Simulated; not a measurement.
# SiC: a relaxation, part 2 of 2

The task: find the equilibrium cell of SiC, and whether it has a gap.

DFT PBE, scalar-relativistic, plane waves, PAW. The steps go on from the part before.

### 3 Full relaxation

File input.yaml:

```yaml
crystal:
  lattice:
    - [3.07662101, 0.0, 0.0]
    - [-1.53831051, 2.66443195, 0.0]
    - [0.0, 0.0, 15.09808432]
  atoms:
    - { symbol: Si, position: [0.33333333, 0.66666667, 0.83298615] }
    - { symbol: Si, position: [0.66666667, 0.33333333, 0.33298615] }
    - { symbol: Si, position: [0.66666667, 0.33333333, 0.6665006] }
    - { symbol: Si, position: [0.33333333, 0.66666667, 0.1665006] }
    - { symbol: Si, position: [0.0, 0.0, 0.49972942] }
    - { symbol: Si, position: [0.0, 0.0, 0.99972942] }
    - { symbol: C, position: [0.0, 0.0, 0.87436641] }
    - { symbol: C, position: [0.0, 0.0, 0.37436641] }
    - { symbol: C, position: [0.33333333, 0.66666667, 0.70799678] }
    - { symbol: C, position: [0.66666667, 0.33333333, 0.20799678] }
    - { symbol: C, position: [0.66666667, 0.33333333, 0.54152164] }
    - { symbol: C, position: [0.33333333, 0.66666667, 0.04152164] }
basis:
  ecutwfc: 420
kpoints:
  mp_grid: { grid: [12, 12, 2] }
hamiltonian:
  xc: pbe
scf:
  occupations: { method: gaussian, width: 0.02 }
output:
  forces: true
  stress: true
  eigenvalues: true
relax:
  adjacent_minimum: "off"
  f_tol: 0.005
  max_steps: 80
  cell: { stress_tol: 0.05 }
```

Run with:

```console
$ dft run input.yaml --threads 4 --pin off --max-ram 8192MiB --backend cpu --events-out ev --progress --plain --runs-dir out
```

Log:

```text
Warning: RAYON_NUM_THREADS=4 ignored (pool sized by the plan → 4); use --threads N
Engine: dft, aarch64-unknown-linux-gnu
Pseudopotentials: kind: paw
Pseudopotential: Si, paw, valence charge 4, recommended cutoff 420 eV (normal), Si.paw
Pseudopotential: C, paw, valence charge 4, recommended cutoff 420 eV (normal), C.paw
Functional definition: PBE
  parameter kappa = 0.804
  parameter beta = 0.06672455060314922
  exchange = pbe_x(kappa = kappa, mu = beta*pi^2/3)
  correlation = pbe_c(beta = beta)
Crystal: 12 atoms, lattice volume = 123.766 Å³
Basis set: ecut = 420 eV, 2415 PW (Γ), exchange–correlation on 48×48×216 points (8 copies of the dense FFT grid, shifted against one another)
Bands: 36, of which v1, the nominal top of the filled ones, is band 24 counted from 1 (23 counted from 0)
Symmetry: 12 space group operations
Space group: P63mc (ITA 186), of the structure as read, at distance tolerance 5.0e-5 Å
k-points: 38 of 288
Non-local potential: Si, projectors of the file, l = 0: 2, l = 1: 2, l = 2: 2
Non-local potential: C, projectors of the file, l = 0: 2, l = 1: 2, l = 2: 1
PAW form: soft (Blöchl's): semilocal exchange-correlation on the pseudo side does not see the compensation charge
PAW one-centre angular grid: Si, 110 points (default); XC on 64 Gauss nodes
PAW one-centre angular grid: C, 110 points (default); XC on 64 Gauss nodes
Initial density: superposition of atomic densities (neutral atoms: chi_scale 0, normalization atom), corrected by the library's trained network
Initial wavefunctions: pseudopotential atomic-orbital guess
Functional: x = pbe(κ = 0.804, μ = 0.2195149727645171), c = pbe(β = 0.06672455060314922)
SCF iter   1: F=—  HF=-5322.942908 eV  |F-HF|=—  |Δ(HF+E_count)|=         —  Δρ=2.63e-3  dr2=8.96e-3  ethr=1.77e-3  ⟨swp⟩=6.9  Hψ=7075  notcnv=0  defer=17
preconditioner: auto → none  [insulator: Δε(μ)=2.000 eV  Ē_g=11.965 eV  σ=0.020 eV  W_gap=1.00  n_scr=10 (ndim 8)  ℏωp=23.1 eV  f_vac=0.000  D(μ)=0.00/eV (n_scr^D=0)  ε∞_Penn≈4.7]
SCF iter   2: F=—  HF=-5322.942533 eV  |F-HF|=—  |Δ(HF+E_count)|=   3.75e-4  Δρ=7.30e-4  dr2=3.01e-4  ethr=1.87e-5  ⟨swp⟩=2.2  Hψ=2633  notcnv=0  defer=261
SCF iter   3: F=—  HF=-5322.942843 eV  |F-HF|=—  |Δ(HF+E_count)|=   3.11e-4  Δρ=2.90e-4  dr2=4.19e-5  ethr=6.26e-7  ⟨swp⟩=2.6  Hψ=2097  notcnv=0  defer=261
SCF iter   4: F=—  HF=-5322.942907 eV  |F-HF|=—  |Δ(HF+E_count)|=   6.31e-5  Δρ=3.96e-5  dr2=4.75e-6  ethr=8.73e-8  ⟨swp⟩=2.0  Hψ=1997  notcnv=0  defer=261
SCF iter   5: F=—  HF=-5322.942907 eV  |F-HF|=—  |Δ(HF+E_count)|=   6.71e-8  Δρ=1.40e-5  dr2=1.61e-7  ethr=9.90e-9  ⟨swp⟩=2.1  Hψ=1748  notcnv=0  defer=261
SCF iter   6: F=-5322.942907 eV  HF=-5322.942907 eV  |F-HF|=4.68e-9  |Δ(HF+E_count)|=   2.54e-7  Δρ=2.91e-6  dr2=7.62e-9  ethr=2.08e-10  ⟨swp⟩=10.5  Hψ=6608  notcnv=0
SCF 1 converged in 6 iterations: F = -5322.942907 eV  dr2 = 7.62e-9
relax step   1: F+E_penalty+E_count = -5322.94290688 eV  Δ(F+E_penalty+E_count) = +0.000e0 eV  max|allowed force component| = 8.845e-3 eV/Å  Δτ_max = 0.0000 Å  P = +3.918 GPa  Ω = 123.766 Å³  (6 SCF iters, dr2 threshold 1.00e-7 eV, accepted)
Crystal: 12 atoms, lattice volume = 124.940 Å³
Initial density: handed on by an earlier stage of this run
Initial wavefunctions: those handed on with the density
iter 1 solved again at ethr=1.85e-5 eV; its pass at ethr=3.10e-3 eV (dr2=8.86e-3 eV) is discarded
SCF iter   1: F=—  HF=-5322.964273 eV  |F-HF|=—  |Δ(HF+E_count)|=         —  Δρ=2.35e-3  dr2=8.53e-3  ethr=1.85e-5  ⟨swp⟩=3.3  Hψ=5040  notcnv=0
preconditioner: auto → none  [insulator: Δε(μ)=2.003 eV  Ē_g=11.894 eV  σ=0.020 eV  W_gap=1.00  n_scr=10 (ndim 8)  ℏωp=23.0 eV  f_vac=0.000  D(μ)=0.00/eV (n_scr^D=0)  ε∞_Penn≈4.7]
SCF iter   2: F=—  HF=-5322.961655 eV  |F-HF|=—  |Δ(HF+E_count)|=   2.62e-3  Δρ=3.98e-4  dr2=2.46e-4  ethr=1.78e-5  ⟨swp⟩=2.3  Hψ=2489  notcnv=0
SCF iter   3: F=—  HF=-5322.961599 eV  |F-HF|=—  |Δ(HF+E_count)|=   5.63e-5  Δρ=1.20e-4  dr2=1.50e-5  ethr=5.13e-7  ⟨swp⟩=2.5  Hψ=2333  notcnv=0
SCF iter   4: F=—  HF=-5322.961600 eV  |F-HF|=—  |Δ(HF+E_count)|=   1.22e-6  Δρ=1.95e-5  dr2=1.43e-6  ethr=3.12e-8  ⟨swp⟩=2.6  Hψ=2349  notcnv=0
iter 5 did not close the SCF: its close was put off for the readings that it lacked (scf_convergence_deferred on its scf_iter line)
SCF iter   5: F=-5322.961600 eV  HF=-5322.961600 eV  |F-HF|=8.75e-9  |Δ(HF+E_count)|=   2.22e-7  Δρ=7.70e-6  dr2=6.86e-8  ethr=2.98e-9  ⟨swp⟩=2.2  Hψ=1861  notcnv=0
SCF iter   6: F=-5322.961600 eV  HF=-5322.961600 eV  |F-HF|=9.05e-10  |Δ(HF+E_count)|=   3.51e-8  Δρ=1.73e-6  dr2=2.26e-9  ethr=1.43e-10  ⟨swp⟩=4.6  Hψ=5315  notcnv=0
SCF 2 converged in 6 iterations: F = -5322.961600 eV  dr2 = 2.26e-9
relax step   2: F+E_penalty+E_count = -5322.96159985 eV  Δ(F+E_penalty+E_count) = -1.869e-2 eV  max|allowed force component| = 5.751e-3 eV/Å  Δτ_max = 0.0002 Å  P = +1.771 GPa  Ω = 124.940 Å³  energy of the carried Pulay correction = -2.107e-3 eV  (6 SCF iters, dr2 threshold 1.20e-6 eV, accepted)
Crystal: 12 atoms, lattice volume = 125.927 Å³
Basis set: ecut = 420 eV, 2451 PW (Γ), exchange–correlation on 48×48×216 points (8 copies of the dense FFT grid, shifted against one another)
iter 1 solved again at ethr=1.27e-5 eV; its pass at ethr=3.10e-3 eV (dr2=6.10e-3 eV) is discarded
SCF iter   1: F=—  HF=-5322.967210 eV  |F-HF|=—  |Δ(HF+E_count)|=         —  Δρ=1.94e-3  dr2=5.87e-3  ethr=1.27e-5  ⟨swp⟩=3.5  Hψ=4907  notcnv=0
preconditioner: auto → none  [insulator: Δε(μ)=2.009 eV  Ē_g=11.838 eV  σ=0.020 eV  W_gap=1.00  n_scr=10 (ndim 8)  ℏωp=22.9 eV  f_vac=0.000  D(μ)=0.00/eV (n_scr^D=0)  ε∞_Penn≈4.8]
SCF iter   2: F=—  HF=-5322.965413 eV  |F-HF|=—  |Δ(HF+E_count)|=   1.80e-3  Δρ=3.28e-4  dr2=1.70e-4  ethr=1.22e-5  ⟨swp⟩=2.2  Hψ=2216  notcnv=0
SCF iter   3: F=—  HF=-5322.965387 eV  |F-HF|=—  |Δ(HF+E_count)|=   2.61e-5  Δρ=9.97e-5  dr2=1.05e-5  ethr=3.53e-7  ⟨swp⟩=2.4  Hψ=2325  notcnv=0
SCF iter   4: F=—  HF=-5322.965388 eV  |F-HF|=—  |Δ(HF+E_count)|=   9.43e-7  Δρ=1.76e-5  dr2=1.28e-6  ethr=2.18e-8  ⟨swp⟩=2.7  Hψ=2428  notcnv=0
iter 5 did not close the SCF: its close was put off for the readings that it lacked (scf_convergence_deferred on its scf_iter line)
SCF iter   5: F=-5322.965388 eV  HF=-5322.965388 eV  |F-HF|=1.23e-8  |Δ(HF+E_count)|=   2.20e-7  Δρ=6.73e-6  dr2=4.74e-8  ethr=2.66e-9  ⟨swp⟩=2.2  Hψ=1857  notcnv=0
SCF iter   6: F=-5322.965388 eV  HF=-5322.965388 eV  |F-HF|=6.17e-10  |Δ(HF+E_count)|=   2.90e-8  Δρ=1.45e-6  dr2=1.60e-9  ethr=9.88e-11  ⟨swp⟩=4.8  Hψ=5449  notcnv=0
SCF 3 converged in 6 iterations: F = -5322.965388 eV  dr2 = 1.60e-9
relax step   3: F+E_penalty+E_count = -5322.96538787 eV  Δ(F+E_penalty+E_count) = -3.788e-3 eV  max|allowed force component| = 3.527e-4 eV/Å  Δτ_max = 0.0002 Å  P = +0.041 GPa  Ω = 125.927 Å³  energy of the carried Pulay correction = -3.860e-3 eV  (6 SCF iters, dr2 threshold 1.20e-6 eV, accepted)
[... 12 lines left out ...]
relax step   4: F+E_penalty+E_count = -5322.96534608 eV  Δ(F+E_penalty+E_count) = +4.179e-5 eV  max|allowed force component| = 2.130e-3 eV/Å  Δτ_max = 0.0002 Å  P = -0.001 GPa  Ω = 125.951 Å³  energy of the carried Pulay correction = -3.903e-3 eV  (6 SCF iters, dr2 threshold 1.20e-8 eV, accepted)
[... 11 lines left out ...]
relax step   5: F+E_penalty+E_count = -5322.96535277 eV  Δ(F+E_penalty+E_count) = -6.693e-6 eV  max|allowed force component| = 4.845e-4 eV/Å  Δτ_max = 0.0001 Å  P = +0.000 GPa  Ω = 125.951 Å³  energy of the carried Pulay correction = -3.902e-3 eV  (6 SCF iters, dr2 threshold 8.55e-9 eV, accepted)
[... 10 lines left out ...]
relax step   6: F+E_penalty+E_count = -5322.96957418 eV  Δ(F+E_penalty+E_count) = -4.221e-3 eV  max|allowed force component| = 4.804e-4 eV/Å  Δτ_max = 0.0000 Å  P = +0.056 GPa  Ω = 125.951 Å³  stress off target by 5.74e-2 GPa  SCF on the basis re-selected at this cell (its energy is not comparable with the rows above)  (6 SCF iters)
[... 13 lines left out ...]
relax step   7: F+E_penalty+E_count = -5322.96952181 eV  Δ(F+E_penalty+E_count) = +5.237e-5 eV  max|allowed force component| = 7.796e-5 eV/Å  Δτ_max = 0.0000 Å  P = +0.001 GPa  Ω = 125.983 Å³  energy of the carried Pulay correction = -5.814e-5 eV  (6 SCF iters, dr2 threshold 8.23e-9 eV, accepted)
iter 1 solved again at ethr=8.60e-8 eV; its pass at ethr=3.10e-3 eV (dr2=4.13e-5 eV) is discarded
SCF iter   1: F=—  HF=-5322.969577 eV  |F-HF|=—  |Δ(HF+E_count)|=         —  Δρ=4.53e-6  dr2=1.17e-8  ethr=8.60e-8  ⟨swp⟩=3.3  Hψ=11149  notcnv=0
eigensolver tolerance schedule: the retry pair's looser diagonalisation over-reported the residual by 3536.54 of it (diagonalisation noise at 0.11 of the residual, at the tolerance the schedule requests for it); recorded, not acted on — ethr = c·dr2/N_el stays at c = 1.0e-1
preconditioner: auto → none  [insulator: Δε(μ)=2.031 eV  Ē_g=11.845 eV  σ=0.020 eV  W_gap=1.00  n_scr=10 (ndim 8)  ℏωp=22.9 eV  f_vac=0.000  D(μ)=0.00/eV (n_scr^D=0)  ε∞_Penn≈4.7]
SCF iter   2: F=—  HF=-5322.969586 eV  |F-HF|=—  |Δ(HF+E_count)|=   8.34e-6  Δρ=2.46e-6  dr2=4.30e-9  ethr=2.43e-11  ⟨swp⟩=3.0  Hψ=3100  notcnv=0
SCF iter   3: F=—  HF=-5322.969586 eV  |F-HF|=—  |Δ(HF+E_count)|=  4.56e-10  Δρ=1.59e-6  dr2=1.53e-9  ethr=8.96e-12  ⟨swp⟩=1.0  Hψ=1368  notcnv=0
SCF iter   4: F=—  HF=-5322.969586 eV  |F-HF|=—  |Δ(HF+E_count)|=  6.64e-11  Δρ=5.23e-7  dr2=1.49e-10  ethr=3.18e-12  ⟨swp⟩=2.0  Hψ=2140  notcnv=0
iter 5 did not close the SCF: its close was put off for the readings that it lacked (scf_convergence_deferred on its scf_iter line)
SCF iter   5: F=-5322.969586 eV  HF=-5322.969586 eV  |F-HF|=0.00e0  |Δ(HF+E_count)|=  2.27e-11  Δρ=1.32e-7  dr2=9.22e-12  ethr=1.00e-12  ⟨swp⟩=1.0  Hψ=1368  notcnv=0
SCF iter   6: F=-5322.969586 eV  HF=-5322.969586 eV  |F-HF|=1.82e-12  |Δ(HF+E_count)|=  9.09e-13  Δρ=6.55e-8  dr2=2.77e-12  ethr=1.00e-12  ⟨swp⟩=2.5  Hψ=3971  notcnv=0
SCF 8 converged in 6 iterations: F = -5322.969586 eV  dr2 = 2.77e-12
relax step   8: F+E_penalty+E_count = -5322.96958580 eV  Δ(F+E_penalty+E_count) = -6.399e-5 eV  max|allowed force component| = 7.096e-5 eV/Å  Δτ_max = 0.0000 Å  P = +0.001 GPa  Ω = 125.983 Å³  stress off target by 1.55e-3 GPa  SCF on the basis re-selected at this cell (its energy is not comparable with the rows above)  (6 SCF iters)
basis re-selected at this cell: Δ(F+E_penalty+E_count) = -6.399e-5 eV, ΔP = +0.000 GPa vs the last step (what re-selecting the basis moved, of the pressure what is left beyond the Pulay correction that the steps carried, after the strain that the cell walked since its last selection, with what the two solves' SCF thresholds leave and, on support functions, any second-order correction that the steps lacked; it is no measure of the basis error at this ecutwfc). This SCF's stress stands 1.55e-3 GPa from its target on what of the cell is left free (relax.cell.stress_tol is 5.00e-2 GPa) and its largest allowed force component is 7.10e-5 eV/Å (relax.f_tol is 5.00e-3 eV/Å): within both
SCF converged after 6 iterations
Free energy (F): -5322.969586 eV
Harris-Foulkes:  -5322.969586 eV  (|F-HF|=1.82e-12)
Internal energy: -5322.969586 eV  (E = F + TS)
E sigma→0 (E₀):  -5322.969586 eV
Fermi energy:    10.356643 eV
--- Per-component energies (eV) ---
  E_band       = 165.141917
  E_kinetic    = 809.593039
  E_local      = -633.370429  (includes V_loc(G=0)·N_el)
  E_nonlocal   = 309.949392
  E_hartree    = 194.021660
  E_xc         = -631.496959
  E_vxc        = -654.242355  (∫ρ·V_xc dr)
  E_paw        = -3672.107932  (= ΣΔE_a)
  E_vpaw       = -54.831129  (= ΣTr[D̂ρ^β])
  E_aug_tail   = 0.000071  (compensation charges beyond the density's cutoff)
  E_ewald      = -1699.558428
  E_smearing   = -0.000000  (= −TS)
  E_closure    = 0.000000  (closes the sum)
  Σ components = -5322.969586   (vs F -5322.969586, Δ=0.00e0)
--- Forces (eV/Å), atoms counted from 1 ---
  atom   1  Si    -0.00000000    -0.00000000     0.00006682
  atom   2  Si     0.00000000     0.00000000     0.00006682
  atom   3  Si    -0.00000000    -0.00000000     0.00006325
  atom   4  Si     0.00000000     0.00000000     0.00006325
  atom   5  Si     0.00000000    -0.00000000     0.00006118
  atom   6  Si    -0.00000000     0.00000000     0.00006118
  atom   7  C      0.00000000     0.00000000    -0.00005834
  atom   8  C      0.00000000    -0.00000000    -0.00005834
  atom   9  C      0.00000000     0.00000000    -0.00007105
  atom  10  C     -0.00000000    -0.00000000    -0.00007105
  atom  11  C      0.00000000     0.00000000    -0.00006241
  atom  12  C     -0.00000000    -0.00000000    -0.00006241
  max |Σ_I F_I| component: 1.10e-6 eV/Å
--- Stress (GPa, compression-positive) ---
        0.000666      -0.000000      -0.000000
       -0.000000       0.000666      -0.000000
       -0.000000      -0.000000       0.001555
  P = ⅓ Tr σ = 0.0010 GPa (0.010 kbar)
--- Band table (eV; the first three rows and the last of 38) ---
  k-point 0: bands = ["-6.0000", "-5.4845", "-5.4495", "-3.9745", "-3.9458", "-2.4878", "0.8367", "3.1448", "3.1829", "6.9243", "6.9510", "8.2006", "8.2006", "8.3870", "8.3870", "8.4936", "8.4936", "8.9603", "8.9603", "9.0407", "9.0407", "9.3060", "9.3413", "9.3413", "14.3877", "14.5596", "14.9615", "15.4597", "15.4702", "15.8716", "16.1801", "16.1801", "16.4105", "16.4105", "16.5990", "16.7087"]
  k-point 1: bands = ["-5.8659", "-5.8659", "-4.8185", "-4.8185", "-3.0181", "-3.0181", "1.5843", "1.5843", "5.0292", "5.0292", "8.2594", "8.2594", "8.2594", "8.2594", "8.5772", "8.5772", "8.7065", "8.7065", "8.7065", "8.7065", "9.2460", "9.2460", "9.2460", "9.2460", "14.4549", "14.4549", "15.1947", "15.1947", "15.8261", "15.8261", "16.2740", "16.2740", "16.2740", "16.2740", "16.6012", "16.6012"]
  k-point 2: bands = ["-5.8808", "-5.3670", "-5.3316", "-3.8629", "-3.8340", "-2.3873", "0.9452", "3.2212", "3.2597", "6.8713", "6.9069", "7.5219", "7.7910", "7.8913", "7.9662", "8.2063", "8.2868", "8.5157", "8.5977", "8.8669", "8.8941", "8.9299", "9.2290", "9.2928", "14.7108", "14.9039", "15.1527", "15.6184", "15.6811", "15.8613", "16.0019", "16.1705", "16.4441", "16.4625", "16.5920", "16.6252"]
  k-point 37: bands = ["-1.5266", "-1.5266", "-1.3979", "-1.3979", "-1.3575", "-1.3575", "1.9288", "1.9288", "2.0959", "2.0959", "2.4886", "2.4886", "3.6091", "3.6091", "4.1461", "4.1461", "4.5650", "4.5650", "6.3225", "6.3225", "6.7317", "6.7317", "7.1016", "7.1016", "13.0081", "13.0081", "13.6616", "13.6616", "14.7599", "14.7599", "16.6364", "16.6364", "17.8285", "17.8285", "18.4969", "18.4969"]
--- Relaxed structure (6 steps of the walk, 6 accepted, 2 SCFs on fresh bases) ---
  F+E_penalty+E_count = -5322.96958580 eV   max|allowed force component| = 7.096e-5 eV/Å   (the final SCF, on the basis selected at the relaxed cell)
  cell:  # Å, volume = 125.9830 Å³
    - [3.0950015815405365, 2.9039974931895663e-9, 1.2682771655413718e-33]
    - [-1.5475007932852038, 2.6803499929151204, 4.59930561511052e-34]
    - [6.223876603912247e-33, 6.005067492912606e-33, 15.18657095565113]
  atoms:
    - { symbol: Si, position: [0.33333333333333326, 0.6666666666666666, 0.8329927007166847] }
    - { symbol: Si, position: [0.6666666666666665, 0.3333333333333333, 0.3329927007166847] }
    - { symbol: Si, position: [0.6666666666666665, 0.3333333333333333, 0.6665012399766655] }
    - { symbol: Si, position: [0.33333333333333326, 0.6666666666666666, 0.16650123997666547] }
    - { symbol: Si, position: [4.543342947943359e-34, -6.545629247402968e-34, 0.49972302523619366] }
    - { symbol: Si, position: [-5.596966157526095e-34, 4.055866473197277e-34, 0.9997230252361936] }
    - { symbol: C, position: [-2.740266424381978e-34, 3.0920832757738886e-34, 0.874371355255027] }
    - { symbol: C, position: [4.745655052585741e-34, -1.9677264053582564e-34, 0.374371355255027] }
    - { symbol: C, position: [0.33333333333333326, 0.6666666666666666, 0.7079991940551666] }
    - { symbol: C, position: [0.6666666666666665, 0.3333333333333333, 0.20799919405516656] }
    - { symbol: C, position: [0.6666666666666665, 0.3333333333333333, 0.5415134847602621] }
    - { symbol: C, position: [0.33333333333333326, 0.6666666666666666, 0.04151348476026213] }
```

It took 45 s on 4 threads of Arm Neoverse V1, shared host; peak memory 0.49 GiB.

The steps of the relaxation:

```csv
step,E - E(step 1) (eV/cell),largest force component (eV/Å),pressure (GPa),volume (Å³)
1,0.0000,0.0088,3.92,123.77
2,-0.0187,0.0058,1.77,124.94
3,-0.0225,0.0004,0.04,125.93
4,-0.0224,0.0021,0.00,125.95
5,-0.0224,0.0005,0.00,125.95
6,-0.0267,0.0005,0.06,125.95
7,-0.0266,0.0001,0.00,125.98
8,-0.0267,0.0001,0.00,125.98
```

Step 1 is the start. Steps 6, 8 each repeat the geometry before them on a plane-wave basis chosen anew, so the energy can jump there without any move.

|  | before | after | change |
| --- | --- | --- | --- |
| a (Å) | 3.077 | 3.095 | +0.6 % |
| b (Å) | 3.077 | 3.095 | +0.6 % |
| c (Å) | 15.098 | 15.187 | +0.6 % |
| volume (Å³/atom) | 10.31 | 10.50 | +1.8 % |
| shortest distance (Å) | 1.883 | 1.894 | +0.6 % |
| space group (0.01 Å) | P6_3mc | P6_3mc | same |

The run keeps the 12 symmetry operations of the start, so it could not have lowered the symmetry.

### 4 Changing settings: mp_grid.grid [6, 6, 1]

File input.yaml:

```yaml
crystal:
  lattice:
    - [3.0950015815, 2.9e-09, 0.0]
    - [-1.5475007933, 2.6803499929, 0.0]
    - [0.0, 0.0, 15.1865709557]
  atoms:
    - { symbol: Si, position: [0.3333333333, 0.6666666667, 0.8329927007] }
    - { symbol: Si, position: [0.6666666667, 0.3333333333, 0.3329927007] }
    - { symbol: Si, position: [0.6666666667, 0.3333333333, 0.66650124] }
    - { symbol: Si, position: [0.3333333333, 0.6666666667, 0.16650124] }
    - { symbol: Si, position: [0.0, 0.0, 0.4997230252] }
    - { symbol: Si, position: [0.0, 0.0, 0.9997230252] }
    - { symbol: C, position: [0.0, 0.0, 0.8743713553] }
    - { symbol: C, position: [0.0, 0.0, 0.3743713553] }
    - { symbol: C, position: [0.3333333333, 0.6666666667, 0.7079991941] }
    - { symbol: C, position: [0.6666666667, 0.3333333333, 0.2079991941] }
    - { symbol: C, position: [0.6666666667, 0.3333333333, 0.5415134848] }
    - { symbol: C, position: [0.3333333333, 0.6666666667, 0.0415134848] }
basis:
  ecutwfc: 420
kpoints:
  mp_grid: { grid: [6, 6, 1] }
hamiltonian:
  xc: pbe
scf:
  occupations: { method: gaussian, width: 0.02 }
output:
  forces: true
  eigenvalues: true
  stress: true
```

Run with:

```console
$ dft run input.yaml --threads 4 --pin off --max-ram 8192MiB --backend cpu --events-out ev --progress --plain --runs-dir out
```

Log, cut to the lines that bear on the results:

```text
Warning: RAYON_NUM_THREADS=4 ignored (pool sized by the plan → 4); use --threads N
[...]
[... 4 set-up lines as earlier in the session ...]
[...]
Crystal: 12 atoms, lattice volume = 125.983 Å³
Basis set: ecut = 420 eV, 2451 PW (Γ), exchange–correlation on 48×48×216 points (8 copies of the dense FFT grid, shifted against one another)
Bands: 36, of which v1, the nominal top of the filled ones, is band 24 counted from 1 (23 counted from 0)
[... 2 set-up lines as earlier in the session ...]
k-points: 7 of 36
[...]
SCF iter   1: F=—  HF=-5322.930337 eV  |F-HF|=—  |Δ(HF+E_count)|=         —  Δρ=2.51e-3  dr2=8.21e-3  ethr=1.77e-3  ⟨swp⟩=6.9  Hψ=1317  notcnv=0  defer=3
[...]
SCF iter   6: F=-5322.930681 eV  HF=-5322.930681 eV  |F-HF|=1.57e-9  |Δ(HF+E_count)|=   3.09e-7  Δρ=2.72e-6  dr2=7.68e-9  ethr=2.08e-10  ⟨swp⟩=8.9  Hψ=1029  notcnv=0
[...]
SCF converged after 6 iterations
Free energy (F): -5322.930681 eV
[...]
E sigma→0 (E₀):  -5322.930681 eV
Fermi energy:    10.359704 eV
[...]
--- Forces (eV/Å), atoms counted from 1 ---
  atom   1  Si    -0.00000000     0.00000000    -0.00236156
  atom   2  Si     0.00000000    -0.00000000    -0.00236156
  atom   3  Si    -0.00000000     0.00000000    -0.00013542
  atom   4  Si     0.00000000    -0.00000000    -0.00013542
  atom   5  Si    -0.00000000     0.00000000     0.01384920
  atom   6  Si    -0.00000000    -0.00000000     0.01384920
  atom   7  C      0.00000000    -0.00000000    -0.01189523
  atom   8  C     -0.00000000     0.00000000    -0.01189523
[...]
--- Stress (GPa, compression-positive) ---
        0.057863      -0.000000       0.000000
        0.000000       0.057863      -0.000000
       -0.000000       0.000000      -0.078465
  P = ⅓ Tr σ = 0.0124 GPa (0.124 kbar)
--- Band table (eV; the first three rows and the last of 7) ---
[...]
```

It took 1.3 s on 4 threads of Arm Neoverse V1, shared host; peak memory 0.36 GiB.

```
    run     ending  energy change  pressure (GPa)  gap (eV)  force (eV/Å)  cycles   time
 step 3  converged              0             0.0      2.03          0.00       -   45 s
variant  converged  +3.2 meV/atom             0.0      2.03          0.01       6  1.3 s
```

Changing the k-point mesh moves the energy by +3.2 meV/atom. Sampling errors of the energy have no fixed sign. These settings are too coarse to quote as the system's properties.

### 5 Outcome

What follows sums up all 2 parts. Changes of volume or cell count from the first structure of part 1.

| quantity | value |
| --- | --- |
| relaxed cell | a = 3.095 Å, b = 3.095 Å, c = 15.187 Å, α = 90.00°, β = 90.00°, γ = 120.00° |
| space group (0.01 Å) | P6_3mc (No. 186) |
| volume | 10.50 Å³/atom |
| formation energy (elements from runs with the same settings, not shown) | -0.20 eV/atom |
| energy, smearing taken to zero | -443.5808 eV/atom |
| gap on the mesh | 2.03 eV |
| remaining pressure | 0.00 GPa |
| step 4, run with mp_grid.grid [6, 6, 1] (against step 3) | +3.2 meV/atom |

The relaxed volume is 1.8 % larger than at the start. Measured lattice constant a of SiC: 3.0806 Å (300 K; a printed reference work, textbook). This calculation gives 3.095 Å (+0.5 %). A measured lattice constant c of SiC is 15.1173 Å (300 K; a printed reference work, textbook); the calculated 15.187 Å misses it by +0.5 %. That is the cell relaxed with PBE, without thermal expansion or zero-point motion. The mesh shows a gap of 2.03 eV. 

These are semilocal Kohn-Sham gaps, which aren't the measured quantity. Such gaps usually fall short of the measured ones.
